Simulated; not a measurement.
**Sn2Pt under changes of volume**

One of the cells (22.102 Å³/atom); the others are scaled copies at fixed shape and fractional positions:

```
Pt Sn
1.0
     0.00000    3.21250    3.21250
     3.21250    0.00000    3.21250
     3.21250    3.21250    0.00000
Pt Sn
1 2
Direct
  0.00000 0.00000 0.00000
  0.75000 0.75000 0.75000
  0.25000 0.25000 0.25000
```

```yaml
Program: an electronic-structure code
Functional: PBEsol
Potentials_or_basis: all-electron LAPW, scalar-relativistic
Cutoff: 245 eV (chosen from the basis error)
Basis_error_allowed: 0.002 eV/atom
k_mesh: 7 × 7 × 7
Occupations: fermi-dirac, width 0.05 eV
Spin: no spin polarisation
```

| volume (Å³/atom) | energy over the lowest point (meV/atom) | pressure (GPa) |
| --- | --- | --- |
| 20.776 | 48.73 | 10.2 |
| 21.218 | ? | ? |
| 21.660 | 9.44 | 4.2 |
| 22.102 | 1.42 | 1.7 |
| 22.544 | 0.00 | -0.5 |
| 22.986 | 4.47 | -2.5 |
| 23.428 | 14.14 | -4.3 |

Task: What does the run at 21.218 Å³/atom give?

Result: Energy over the lowest point 24.91 meV/atom; pressure 7.0 GPa.

Worked out: A Birch-Murnaghan fit of order 3 (a polynomial in V^(-2/3)) to the other rows has its minimum at 22.42 Å³/atom with B0 = V·E''(V) = 111 GPa and B' = 5.0. It gives 24.90 meV/atom at 21.218 Å³/atom, against the run's 24.91, and -dE/dV = 7.1 GPa, against 7.0.

Energies are extrapolated to zero smearing.

Cost: 7 timed runs behind this (PBEsol single point; inputs of 3 atoms) needed 6.4 to 8.5 s of wall time each (median 7.5 s), on 2 threads of AMD EPYC 7R43 (Zen 3). Launch command: `dft run input.yaml --threads 2 --pin off --max-ram 6144MiB --backend cpu --events-out ev --progress --plain --runs-dir out`. The hosts were shared, so the times are rough. The program was a development build.
